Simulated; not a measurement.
## What a change of settings does to a run on CaP₂Pd₂

Structure from Materials Project entry mp-6926 (possibly hypothetical), not relaxed further.

First run: DFT, r2SCAN, all-electron LAPW, scalar-relativistic.

Command: `dft run input.yaml --threads 2 --pin off --max-ram 6144MiB --backend cpu --events-out ev --progress --plain --runs-dir out` The run took 2 min on 2 threads of Arm Neoverse V2, with other jobs on the host.

```yaml
crystal:
  lattice:
    - [-2.0777256697, 2.0777256697, 4.8353414836]
    - [2.0777256697, -2.0777256697, 4.8353414836]
    - [2.0777256697, 2.0777256697, -4.8353414836]
  atoms:
    - { symbol: Ca, position: [0.0, 0.0, 0.0] }
    - { symbol: P, position: [0.61189868, 0.61189868, 0.0] }
    - { symbol: P, position: [0.38810132, 0.38810132, 0.0] }
    - { symbol: Pd, position: [0.75, 0.25, 0.5] }
    - { symbol: Pd, position: [0.25, 0.75, 0.5] }
kpoints:
  mp_grid: { grid: [10, 10, 10] }
  band_path:
    path:
      - [0.0, 0.0, 0.0]
      - [0.0, 0.0, 0.5]
      - [0.25, 0.25, 0.25]
      - [0.0, 0.5, 0.0]
      - [0.0, 0.0, 0.0]
      - [0.5, 0.5, -0.5]
      - [0.2961596087, 0.7038403913, -0.2961596087]
      - [-0.2961596087, 0.2961596087, 0.2961596087]
      - [0.0, 0.0, 0.0]
    npoints: 14
scf:
  occupations: { method: fermi_dirac, width: 0.03 }
hamiltonian:
  xc: r2scan
  pseudopotentials: { kind: all_electron, lapw: { basis_error: 0.001 } }
output:
  forces: true
  stress: true
  eigenvalues: true
  fatbands: true
  populations: true
  dos: { projected: true, de: 0.2, e_range: [-14, 8] }
```

Result: converged; pressure -0.23 GPa; largest force 0.046 eV/Å; no gap on the k mesh; 13 SCF iterations.

Spin polarisation is left out, and whether a magnetic state lies lower isn't shown here.

A second run of a changed input logged this at its end:

```
Crystal: 5 atoms, lattice volume = 83.496 Å³
Basis set: ecut = 261.298505431004 eV, 825 PW (Γ), FFT grids on a1+a3, a2+a3, a3, exchange–correlation at level 3
Bands: 59, of which v1, the nominal top of the filled ones, is band 49 counted from 1 (48 counted from 0)
Symmetry: 16 space group operations
Space group: I4/mmm (ITA 139), of the structure as read, at distance tolerance 4.4e-5 Å
k-points: 102 of 1000
Non-local potential: Ca, projectors of the file, none
Non-local potential: P, projectors of the file, none
Non-local potential: Pd, projectors of the file, none
Initial density: superposition of atomic densities (chi_scale 0.1, normalization cell, long waves kept (reshape's long-wave potential 0.00 eV rms))
Initial wavefunctions: plane waves of lowest kinetic energy (no species holds an atomic orbital)
Functional: x = r2scan, c = r2scan; τ floored in thin density (d = 2e-4 eV/Å³)
iter 1 solved again at ethr=1.37e-2 eV; its pass at ethr=1.00e-1 eV (dr2=1.34e1 eV) is discarded
SCF iter   1: F=—  HF=-311807.033408 eV  |F-HF|=—  |Δ(HF+E_count)|=         —  Δρ=7.82e-2  dr2=1.35e1  dr2_τ=1.71e1  ethr=1.37e-2  ⟨swp⟩=2.0  Hψ=36493  notcnv=0
preconditioner: auto → Kerker (q_TF=auto, 2.802 Å⁻¹)  [metal: Δε(μ)=0.004 eV  Ē_g=7.960 eV  σ=0.030 eV  W_gap=0.03  n_scr=32 (ndim 8)  ℏωp=23.0 eV  f_vac=0.000  D(μ)=4.12/eV (n_scr^D=32)]
Error: did not converge after 1 iterations: onsite_residual = 2.76e1 (threshold 1.00e-7), under the density mixer `msr1`, which `scf.mixing.algorithm: auto` chose by the deck's other keys (type `scf.mixing.algorithm: msr1` to keep it); raise `scf.max_iter`, which need not help a stalled SCF, or adjust the mixing (`scf.mixing`) or, under a smearing, its width (`scf.occupations.width`, in either direction: another width is another result); this SCF holds its density and magnetisation to the symmetry operations that it keeps, and cannot end on a state that breaks one of them: if the state sought breaks one, re-run with `crystal.symmetry.detect: false`, without `crystal.symmetry.time_reversal: true`, on a non-collinear deck whose state breaks time reversal, with `crystal.symmetry.time_reversal: false` beside it (there exact exchange or a DFT+U term alone can polarise the run; a magnetic state wants starting moments), where the deck allows it (that run may end on another state, and need not converge either) — the other mixer that `auto` picks from is left to try (`scf.mixing.algorithm: broyden`); it can need more iterations, either can converge an SCF that the other leaves open, and the two can end on different states; the input reference at `scf.mixing.algorithm` says more, and from which start to try it
```

Task: What was wrong with the input?

Result: Too few SCF iterations, by this change (others could give a like log):
```diff
@@ -26,4 +26,5 @@
 scf:
   occupations: { method: fermi_dirac, width: 0.03 }
+  max_iter: 1
 hamiltonian:
   xc: r2scan
@@ -33,6 +34,4 @@
   stress: true
   eigenvalues: true
-  fatbands: true
   populations: true
-  dos: { projected: true, de: 0.2, e_range: [-14, 8] }
```
